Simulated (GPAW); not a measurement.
# ScAs (Fm-3m) in GPAW: convergence with bands over the usual count

Aim: find how far bands over the usual count must go before the results for ScAs settle, at PBE. This setting moves, with any that are tied to it; all else stays.

Everything below comes from runs of GPAW 26.7.0. Logs are shortened: lines on timing, memory, paths and dates and some standing lists are left out, and cuts for length are marked. The log counts tension as positive stress, the text compression.

## Step 1: Starting point

Symmetry: Fm-3m, No. 225, cubic system. The conventional cell has a = 5.464 Å, b = 5.464 Å, c = 5.464 Å, α = 90.00°, β = 90.00°, γ = 90.00°. As (site symmetry m-3m) has 6 Sc at 2.73 Å as nearest neighbours. Sc (site symmetry m-3m) is surrounded by 6 As at 2.73 Å.

## Step 2: With bands over the usual count 0.72

Input file run.py:

```python
from ase import Atoms
from ase.dft.bandgap import bandgap
from ase.io import write
from ase.units import GPa
from gpaw import GPAW, PW

atoms = Atoms(['As', 'Sc'],
              cell=[[0.0, 2.732, 2.732],
                    [2.732, 0.0, 2.732],
                    [2.732, 2.732, 0.0]],
              scaled_positions=[[0.5, 0.5, 0.5],
                                [0.0, 0.0, 0.0]],
              pbc=True)

calc = GPAW(mode=PW(600),
            xc='PBE',
            kpts={'size': (8, 8, 8), 'gamma': True},
            occupations={'name': 'fermi-dirac', 'width': 0.05},
            nbands=13,
            convergence={'density': 1e-05, 'energy': 1e-05},
            maxiter=100,
            txt='gpaw.txt')
atoms.calc = calc
energy = atoms.get_potential_energy()
forces = atoms.get_forces()
stress = atoms.get_stress()
calc.write('gs.gpw')
write('result.traj', atoms)
print(f'Energy: {energy:.6f} eV')
print('Forces (eV/A):')
print(forces.round(4))
print('Stress (GPa):', (stress / GPa).round(3))
print('Fermi level:', round(calc.get_fermi_level(), 4), 'eV')
print(f'Gap: {bandgap(calc)[0]:.4f} eV, direct: {bandgap(calc, direct=True)[0]:.4f} eV')
```

Potentials or basis: GPAW PAW data sets (gpaw-data 1.2.1), pw.

On the command line:

```console
$ OMP_NUM_THREADS=1 python run.py
```

It took 15 s on 1 thread of Arm Neoverse V1, shared host; peak memory 0.15 GiB.

Results:

| Item | Value |
| --- | --- |
| Free energy | -12.1029 eV |
| Pressure | 0.9 GPa |
| Band gap on the k mesh | none (metal or under the smearing width) |

## Step 3: With bands over the usual count 0.8

run.py, as its differences from that of step 2:

```diff
@@ -18,3 +18,3 @@
             occupations={'name': 'fermi-dirac', 'width': 0.05},
-            nbands=13,
+            nbands=14,
             convergence={'density': 1e-05, 'energy': 1e-05},
```

Potentials or basis: GPAW PAW data sets (gpaw-data 1.2.1), pw.

On the command line:

```console
$ OMP_NUM_THREADS=1 python run.py
```

Run time: 16 s. Hardware: 1 thread of Arm Neoverse V1, shared host; peak memory 0.15 GiB.

The run converged. Its results:

```
Free energy            : -12.1029 eV
Pressure               : 0.9 GPa
Band gap on the k mesh : none (metal or under the smearing width)
```

## Step 4: With bands over the usual count 0.9

run.py, as its differences from that of step 3:

```diff
@@ -18,3 +18,3 @@
             occupations={'name': 'fermi-dirac', 'width': 0.05},
-            nbands=14,
+            nbands=16,
             convergence={'density': 1e-05, 'energy': 1e-05},
```

On the command line:

```console
$ OMP_NUM_THREADS=1 python run.py
```

Wall time 16 s (1 thread of Arm Neoverse V1, shared host); peak memory 0.16 GiB.

The run converged. Its results:

* Free energy: -12.1029 eV
* Pressure: 0.9 GPa
* Band gap on the k mesh: none (metal or under the smearing width)

## Step 5: With bands over the usual count 1

run.py, as its differences from that of step 4:

```diff
@@ -18,3 +18,3 @@
             occupations={'name': 'fermi-dirac', 'width': 0.05},
-            nbands=16,
+            nbands=18,
             convergence={'density': 1e-05, 'energy': 1e-05},
```

On the command line:

```console
$ OMP_NUM_THREADS=1 python run.py
```

Wall time 17 s (1 thread of Arm Neoverse V1, shared host); peak memory 0.16 GiB.

Results (log left out):

```
Free energy            : -12.1029 eV
Pressure               : 0.9 GPa
Band gap on the k mesh : none (metal or under the smearing width)
```

## Step 6: With bands over the usual count 1.3

run.py, as its differences from that of step 5:

```diff
@@ -18,3 +18,3 @@
             occupations={'name': 'fermi-dirac', 'width': 0.05},
-            nbands=18,
+            nbands=23,
             convergence={'density': 1e-05, 'energy': 1e-05},
```

Potentials or basis: GPAW PAW data sets (gpaw-data 1.2.1), pw.

On the command line:

```console
$ OMP_NUM_THREADS=1 python run.py
```

It took 21 s on 1 thread of Arm Neoverse V1, shared host; peak memory 0.16 GiB.

It converged, with:

| Quantity | Value |
| --- | --- |
| Free energy | -12.1029 eV |
| Pressure | 0.9 GPa |
| Band gap on the k mesh | none (metal or under the smearing width) |

## Step 7: With bands over the usual count 1.7

run.py, as its differences from that of step 6:

```diff
@@ -18,3 +18,3 @@
             occupations={'name': 'fermi-dirac', 'width': 0.05},
-            nbands=23,
+            nbands=30,
             convergence={'density': 1e-05, 'energy': 1e-05},
```

On the command line:

```console
$ OMP_NUM_THREADS=1 python run.py
```

Wall time 27 s (1 thread of Arm Neoverse V1, shared host); peak memory 0.16 GiB.

Results (log left out):

```yaml
Free_energy: -12.1029 eV
Pressure: 0.9 GPa
Band_gap_on_the_k_mesh: none (metal or under the smearing width)
```

## Step 8: With bands over the usual count 2.5

run.py, as its differences from that of step 7:

```diff
@@ -18,3 +18,3 @@
             occupations={'name': 'fermi-dirac', 'width': 0.05},
-            nbands=30,
+            nbands=44,
             convergence={'density': 1e-05, 'energy': 1e-05},
```

Potentials or basis: GPAW PAW data sets (gpaw-data 1.2.1), pw.

On the command line:

```console
$ OMP_NUM_THREADS=1 python run.py
```

gpaw.txt:

```text
__  _  _
 | _ |_)|_||  |
 |__||  | ||/\| - 26.7.0

Input parameters:
  mode=PW(ecut=600.0),
  convergence={'density': 1e-05, 'energy': 1e-05},
  kpts=MonkhorstPack(size=(8, 8, 8), gamma=True),
  maxiter=100,
  nbands=44,
  occupations=Occupations(name='fermi-dirac', width=0.05),
  xc=XC(name='PBE')

Diagonalizing LCAO Hamiltonian
Converting LCAO to pw mode

                As

       Sc

Atoms  # Å, Bohr magnetons
|   | symbol |        x |        y |        z |    initial magnetic moments |
|---|--------|----------|----------|----------|-----------------------------|
| 0 |     As | 2.732000 | 2.732000 | 2.732000 | ( 0.0000,  0.0000,  0.0000) |
| 1 |     Sc | 0.000000 | 0.000000 | 0.000000 | ( 0.0000,  0.0000,  0.0000) |

Unit cell  # Å
| periodic |        x |        y |        z |  lengths |    angles |
|----------|----------|----------|----------|----------|-----------|
|      yes | 0.000000 | 2.732000 | 2.732000 | 3.863631 | 60.000000 |
|      yes | 2.732000 | 0.000000 | 2.732000 | 3.863631 | 60.000000 |
|      yes | 2.732000 | 2.732000 | 0.000000 | 3.863631 | 60.000000 |

Number of symmetries: 48
Symmetry operations  # r_c * U_cc + t_c -> r_c
|    | kind |            matrix            |
|----|------|------------------------------|
|  0 |  σ   |  1, 0, 0,  1, 0,-1,  1,-1, 0 |
|  1 |  C2  |  1, 0, 0,  1,-1, 0,  1, 0,-1 |
|  2 |  E   |  1, 0, 0,  0, 1, 0,  0, 0, 1 |
|  3 |  σ   |  1, 0, 0,  0, 0, 1,  0, 1, 0 |
|  4 |  C4  |  1, 0,-1,  1, 0, 0,  1,-1, 0 |
|  5 |  S6  |  1, 0,-1,  1,-1, 0,  1, 0, 0 |
|  6 |  σ   |  1, 0,-1,  0, 1,-1,  0, 0,-1 |
|  7 |  C3  |  1, 0,-1,  0, 0,-1,  0, 1,-1 |
|  8 |  S6  |  1,-1, 0,  1, 0, 0,  1, 0,-1 |
|  9 |  C4  |  1,-1, 0,  1, 0,-1,  1, 0, 0 |
| 10 |  C3  |  1,-1, 0,  0,-1, 1,  0,-1, 0 |
| 11 |  σ   |  1,-1, 0,  0,-1, 0,  0,-1, 1 |
| 12 |  σ   |  0, 1, 0,  1, 0, 0,  0, 0, 1 |
| 13 |  C4  |  0, 1, 0,  0, 1,-1, -1, 1, 0 |
| 14 |  C3  |  0, 1, 0,  0, 0, 1,  1, 0, 0 |
| 15 |  S6  |  0, 1, 0, -1, 1, 0,  0, 1,-1 |
| 16 |  C2  |  0, 1,-1,  1, 0,-1,  0, 0,-1 |
[... 140 lines left out ...]
  SVD Regularization: 0.005
  Good broyden scale: 1.0
  Trust region scale: 1.0
  Backstep threshold: 4.0
  History deletion threshold: 6.0
  Fourier metric: weight=20.0, sigma=0.015

occupation numbers:
  Fermi-Dirac:
    width: 0.0500  # eV

poisson solver:
  ecut: 4800.0  # eV

xc functional:
  name: PBE with 2 nearest neighbor stencil

convergence criteria:
- Maximum integral of absolute [dens]ity change: 1e-05 electrons / valence electron
- Maximum [total energy] change in last 3 cyles: 1e-05 eV / valence electron
- Maximum integral of absolute [eigenst]ate change: 4e-08 eV^2 / valence electron
maximum number of iterations: 100

SCF iterations
|iter     | |      energy | eigst |  dens |
|---------|-|-------------|-------|-------|
|iter:   1| |  -12.297683 | -0.12 |       |
|iter:   2| |  -12.239896 | -1.95 | -1.13 |
|iter:   3| |  -12.088090 | -2.47 | -1.19 |
|iter:   4| |  -12.097403 | -4.16 | -1.65 |
|iter:   5| |  -12.101642 | -3.43 | -1.92 |
|iter:   6| |  -12.101640 | -6.16 | -3.37 |
|iter:   7| |  -12.101640c| -7.62c| -3.86 |
|iter:   8| |  -12.101640c| -7.93c| -4.42 |
|iter:   9| |  -12.101640c| -9.21c| -5.54c|

Converged in 9 steps
Energy contributions relative to reference atoms: (reference = -82291.856721)

Energy contributions:
  Kinetic:          14.382752
  Coulomb:         -14.111199
  Zero:              0.141524
  External:          0.000000
  Xc:              -12.513432
  Entropy:          -0.002569
  Spinorbit:         0.000000
  ----------------------------
  Free energy:     -12.102924
  Extrapolated:    -12.101640

dipole moment: (-14.639421, -14.639421, -14.639421)  # |e|*Ang

Fermi level: 6.899
Eigenvalues  # (at kpt = [0.000, 0.000, 0.000])
| band index |      eig [eV] | occ [0-2] |
|------------|---------------|-----------|
|          0 |       -42.665 |     2.000 |
|          1 |       -21.264 |     2.000 |
|          2 |       -21.264 |     2.000 |
|          3 |       -21.264 |     2.000 |
|          4 |        -4.703 |     2.000 |
|          5 |         7.855 |     0.000 |
|          6 |         7.855 |     0.000 |
|          7 |         7.855 |     0.000 |
|          8 |         7.926 |     0.000 |
|          9 |         7.926 |     0.000 |
|         10 |         7.926 |     0.000 |
|         11 |         8.350 |     0.000 |
|         12 |         8.350 |     0.000 |
|        ... |               |           |
|         43 |        51.868 |     0.000 |

No gap
No difference between direct/indirect transitions

Forces  # eV/Ang
|        x |       y |       z |
|----------|---------|---------|
|  0.00000 | 0.00000 | 0.00000 |  # As   0
| -0.00000 | 0.00000 | 0.00000 |  # Sc   1

Stress tensor  # eV/Ang^3
|         x |         y |         z |
|-----------|-----------|-----------|
| -0.005771 |  0.000000 |  0.000000 |
|  0.000000 | -0.005771 | -0.000000 |
|  0.000000 | -0.000000 | -0.005771 |

# Writing to gs.gpw (mode='')
```

Run time: 39 s. Hardware: 1 thread of Arm Neoverse V1, shared host; peak memory 0.17 GiB.

What came out:

- Free energy: -12.1029 eV
- Pressure: 0.9 GPa
- Band gap on the k mesh: none (metal or under the smearing width)

## Step 9: Summary

```tsv
bands over the usual count	energy less the tightest run, at zero smearing (meV/atom)	SCF cycles	CPU time (s)	peak memory (GiB)
0.72	0.00	11	15	0.15
0.8	0.00	11	16	0.15
0.9	0.00	9	16	0.16
1	0.00	9	17	0.16
1.3	0.00	9	21	0.16
1.7	0.00	9	27	0.16
2.5	0.00	9	39	0.17
```

Against the tightest run, the energy stays within 1 meV/atom from 0.72 on. The tightest run that finished is the yardstick and may itself not be fully converged.
